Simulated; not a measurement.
# Trial inputs on HBr

The reference input for the program (plane-wave DFT with PAW):

```yaml
crystal:
  lattice:
    - [3.353776, 0.0, 0.0]
    - [1.676888, 4.038815, 0.0]
    - [1.676888, 0.0, 4.2544]
  atoms:
    - { symbol: H, position: [0.983473, 0.001257, 0.003471] }
    - { symbol: Br, position: [0.492958, 0.997276, 0.011254] }
basis:
  ecutwfc: 420
kpoints:
  mp_grid: { grid: [6, 6, 6] }
hamiltonian:
  xc: pbe
scf:
  occupations: { method: gaussian, width: 0.1 }
output:
  forces: true
  stress: true
  eigenvalues: true
```

Command:

```bash
dft run input.yaml --threads 1 --pin off --max-ram 1331MiB --backend cpu --events-out ev --progress --plain --runs-dir out
```

The run converges in 6 SCF iterations on 112 irreducible k-points: pressure 0.40 GPa, largest force 0.861 eV/Å, gap on the sampled k-points 1.50 eV.

These settings were drawn at random to show what each does; none of the numbers is a converged property of the crystal. Each trial's input is given as a difference from the reference's; energies are extrapolated to zero smearing where there is one, and pressure is positive in compression. Charged cells sit in a uniform background, and their pressures hang on that convention.

Trial 1:

```diff
 basis:
-  ecutwfc: 420
+  ecutwfc: 500
 kpoints:
-  mp_grid: { grid: [6, 6, 6] }
+  mp_grid: { kspacing: 0.66 }
 hamiltonian:
-  xc: pbe
+  xc: r2scan
```

The run converges in 6 SCF iterations on 36 irreducible k-points: pressure 0.04 GPa, largest force 1.216 eV/Å, gap on the sampled k-points 1.92 eV.

Trial 2:

```diff
+total_charge: 1
 basis:
-  ecutwfc: 420
+  ecutwfc: 0
 hamiltonian:
-  xc: pbe
+  xc: lda
 scf:
-  occupations: { method: gaussian, width: 0.1 }
+  occupations: { method: cold, width: 0.2 }
+  max_iter: 83
+magnetization:
+  noncollinear: true
+  spin_orbit: true
```

The program refuses the input:

```text
Error: invalid value for `basis.ecutwfc`: must be finite and > 0; got 0 eV
```

Trial 3:

```diff
 basis:
-  ecutwfc: 420
+  ecutwfc: 170
+  ecutrho_ratio: 12
 kpoints:
-  mp_grid: { grid: [6, 6, 6] }
+  mp_grid: { grid: [7, 1, 1] }
 hamiltonian:
+  dispersion: none
+  pseudopotentials: { kind: paw, source: dft }
 scf:
-  occupations: { method: gaussian, width: 0.1 }
+  occupations: { method: tetrahedron_uncorrected }
 output:
+  dos: {}
```

The run converges in 7 SCF iterations on 4 irreducible k-points: pressure -0.55 GPa (unreliable at so low a cutoff), largest force 0.463 eV/Å (unreliable too), gap on the sampled k-points 2.35 eV, on another set of potentials (valence electrons H 1, Br 17; in the reference H 1, Br 7). It warns that the printed bands weren't solved further after the SCF; that the cutoff lies under the recommended one, 800 eV for these potentials.

Trial 4:

```diff
 basis:
-  ecutwfc: 420
+  ecutwfc: "17 Ry"
 hamiltonian:
-  xc: pbe
+  xc: blyp
 scf:
-  occupations: { method: gaussian, width: 0.1 }
+  occupations: { method: fermi_dirac, width: 0.04 }
 output:
+  dos: { method: smearing }
```

The run converges in 6 SCF iterations on 112 irreducible k-points: pressure 1.28 GPa (unreliable at so low a cutoff), largest force 0.890 eV/Å (unreliable too), gap on the sampled k-points 1.53 eV. It warns that the cutoff lies under the recommended one, 420 eV for these potentials. Forces of BLYP on these PAW sets can be off by 10 %.

Trial 5:

```diff
 hamiltonian:
-  xc: pbe
+  xc: pw92
 scf:
+  max_iter: 60
```

The run converges in 6 SCF iterations on 112 irreducible k-points: pressure -0.72 GPa, largest force 0.700 eV/Å, gap on the sampled k-points 1.60 eV.

Trial 6:

```diff
 basis:
-  ecutwfc: 420
+  ecutwfc: 320
 hamiltonian:
-  xc: pbe
+  xc: pbesol
 scf:
-  occupations: { method: gaussian, width: 0.1 }
+  occupations: { method: fixed }
```

The run converges in 6 SCF iterations on 112 irreducible k-points: pressure -0.09 GPa, largest force 0.747 eV/Å, gap on the sampled k-points 1.58 eV. It warns that the cutoff lies under the recommended one, 420 eV for these potentials.

Wall-clock times with 2 atoms in the input, where recorded: PBE single point (2 runs), 1.1 to 8.9 s each; BLYP single point, 5 s; PBEsol single point, 6.2 s; LDA single point, 9 s; r2SCAN single point, 9.7 s. They ran on one thread (processor not recorded). Each time covers all that its run computed. The program was a development build.
